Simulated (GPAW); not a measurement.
Crystal: InP.

```
In P
1.0
     0.00000    2.93050    2.93050
     2.93050    0.00000    2.93050
     2.93050    2.93050    0.00000
In P
1 1
Direct
  0.00000 0.00000 0.00000
  0.75000 0.75000 0.75000
```

| Property | Result |
| --- | --- |
| Program | GPAW 26.7.0 |
| Task | relaxation of cell and atoms |
| Functional | revPBE |
| Potentials or basis | the program's PAW data sets (release 1.2.1) made for this functional |
| Cutoff | 600 eV |
| Basis | pw |
| k mesh | 8 × 8 × 8 |
| Occupations | fermi-dirac, width 0.05 eV |
| Spin | no spin polarisation |

At the start: pressure 4.4 GPa; volume 25.17 Å³/atom.

Task: Where does the relaxation end?

Result: Over 4 steps the energy falls by 22.8 meV/atom and the volume is 26.89 Å³/atom (+6.8 %); space group F-43m (No. 216, to 0.05 Å).

The path:
```
step  energy change (eV)  largest force (eV/Å)  pressure (GPa)  volume (Å³)
   1              0.0000                0.0000            4.40        50.33
   2             -0.0183                0.0000            3.30        51.08
   3             -0.0453                0.0000            0.24        53.56
   4             -0.0455                0.0000            0.02        53.77
```

Final structure:
```yaml
crystal:
  lattice:
    - [0.00000, 2.99580, 2.99580]
    - [2.99580, 0.00000, 2.99580]
    - [2.99580, 2.99580, 0.00000]
  atoms:
    - { symbol: In, position: [0.00000, 0.00000, 0.00000] }
    - { symbol: P, position: [0.75000, 0.75000, 0.75000] }
```

Caveat: the real-space grid changes only in steps as the cell moves.

Cost: the revPBE cell relaxation behind this (2 atoms in its input) needed 63 s on one thread of Arm Neoverse V1. The host was shared with other jobs, which can slow a run.
